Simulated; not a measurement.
Crystal: LaMg.

```xyz
2
Lattice="3.9650 0.0000 0.0000 0.0000 3.9650 0.0000 0.0000 0.0000 3.9650" Properties=species:S:1:pos:R:3 pbc="T T T"
La    1.9825    1.9825    1.9825
Mg    0.0000    0.0000    0.0000
```

* Program: an electronic-structure code
* Task: relaxation of cell and atoms
* Functional: PBEsol
* Potentials or basis: built-in PAW
* Cutoff: 420 eV (not typed: the program's choice for these potentials)
* k mesh: 7 × 7 × 7
* Occupations: fermi-dirac, width 0.05 eV
* Spin: no spin polarisation

At the start: volume 31.17 Å³/atom.

**Question.** Where does the relaxation end?

**Answer.** It ends after 4 steps and the volume is 30.04 Å³/atom (-3.6 %); space group Pm-3m (No. 221, to 0.05 Å).

Step by step:
| step | energy change (eV) | largest force (eV/Å) | volume (Å³) |
| --- | --- | --- | --- |
| 1 | 0.0000 | 0.0000 | 62.33 |
| 2 | -0.0087 | 0.0000 | 60.45 |
| 3 | -0.0089 | 0.0000 | 60.09 |
| 4 | -0.0089 | 0.0000 | 60.09 |

Final structure:
```
CELL_PARAMETERS angstrom
3.91675 0.00000 0.00000
0.00000 3.91675 0.00000
0.00000 0.00000 3.91675
ATOMIC_POSITIONS crystal
La 0.50000 0.50000 0.50000
Mg 0.00000 0.00000 0.00000
```

Caveat: the plane-wave basis is chosen anew once the cell has moved, so the energies of steps on either side of that aren't comparable; the PAW data sets come from PBE, with cores solved anew for the run's functional, which leaves a small shift of forces and pressure.

Time and hardware: the PBEsol cell relaxation behind this (2 atoms in its input) took 3.9 s of wall time on 2 threads of Arm Neoverse V1, with a peak memory of 0.32 GiB. Launch command: `dft run input.yaml --threads 2 --pin off --max-ram 5632MiB --backend cpu --events-out ev --progress --plain --runs-dir out`. The host was shared, and the program was a development build.
